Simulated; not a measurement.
A crystal relaxed with r2SCAN in a plane-wave code has space group F-43m (No. 216) and a = 8.414 Å.

| atom | site | x | y | z |
| --- | --- | --- | --- | --- |
| Cs | 4c | 0.2500 | 0.2500 | 0.2500 |
| Li | 4b | 0.5000 | 0.0000 | 0.0000 |
| Xx | 4d | 0.2500 | 0.2500 | 0.7500 |
| O | 16e | 0.8710 | 0.3710 | 0.1290 |

The r2SCAN gap is indirect, 4.91 eV (L to X), below the direct gap of 5.06 eV at Γ. HSE06 gives an indirect gap of 5.98 eV, from L to X; the least direct gap is 6.12 eV at Γ. PBE gives an indirect gap of 4.50 eV, from L to X; the least direct gap is 4.67 eV at Γ. Meshes: r2SCAN 6×6×6, HSE06 4×4×4, PBE 6×6×6. r2SCAN's ε∞ is 2.5 in all directions.

Task: Which element is Xx?
A. W
B. Mo
C. Cr

Result: B. Xx is Mo: CsLiMoO4 (F-43m) from a database of computed structures. Cs has 12 O at 3.50 Å and 4 Li at 3.64 Å; Li has 4 O at 1.88 Å and 4 Cs at 3.64 Å; Mo has 4 O at 1.76 Å; O has 1 Mo at 1.76 Å and 1 Li at 1.88 Å and 3 Cs at 3.50 Å.

No spin polarisation and no zero-point or thermal motion.

The runs are scalar-relativistic, without spin-orbit coupling.

The meshes of the hybrids are coarse, so their gaps aren't converged to the digits shown.

Time and hardware: 7 timed runs behind this (inputs of 7 atoms) took 5.8 to 82 s of wall time each (median 22 s), on 4 threads of Arm Neoverse V1. For example: PBE band structure, 5.8 s; HSE06 single point, 82 s. The times give a sense of scale, and aren't a controlled comparison. The hosts were shared with other jobs. The program was a development build.
